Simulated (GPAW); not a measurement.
A run of GPAW 26.7.0:

The input run.py:

```python
from ase import Atoms
from ase.dft.bandgap import bandgap
from ase.io import write
from ase.units import GPa
from gpaw import GPAW, PW

atoms = Atoms(['Ba', 'Ge', 'Ga', 'H'],
              cell=[[4.3344, 0.0, 0.0],
                    [-2.1672, 3.7537005102, 0.0],
                    [0.0, 0.0, 5.1895]],
              scaled_positions=[[0.0, 0.0, 0.0],
                                [0.3333333333, 0.6666666667, 0.4437],
                                [0.6666666667, 0.3333333333, 0.5432],
                                [0.6666666667, 0.3333333333, 0.873]],
              pbc=True)

calc = GPAW(mode=PW(600),
            xc='PBE',
            kpts={'size': (7, 7, 5), 'gamma': True},
            occupations={'name': 'methfessel-paxton', 'order': 0, 'width': 0.05},
            nbands=20,
            convergence={'density': 1e-05, 'energy': 1e-05},
            maxiter=150,
            txt='gpaw.txt')
atoms.calc = calc
energy = atoms.get_potential_energy()
forces = atoms.get_forces()
stress = atoms.get_stress()
calc.write('gs.gpw')
write('result.traj', atoms)
print(f'Energy: {energy:.6f} eV')
print('Forces (eV/A):')
print(forces.round(4))
print('Stress (GPa):', (stress / GPa).round(3))
print('Fermi level:', round(calc.get_fermi_level(), 4), 'eV')
print(f'Gap: {bandgap(calc)[0]:.4f} eV, direct: {bandgap(calc, direct=True)[0]:.4f} eV')
```

Potentials or basis: GPAW PAW data sets (gpaw-data 1.2.1), pw.

Run with:

```console
$ OMP_NUM_THREADS=1 python run.py
```

Hardware: 1 thread of Arm Neoverse V2, on a shared host.

Q: Estimate the wall time of this run.

A: Run time: 24 s on 1 thread of Arm Neoverse V2 (shared host), peak memory 0.21 GiB. Counts: scf iterations 10, plane waves 2855, bands 20, k points 32.
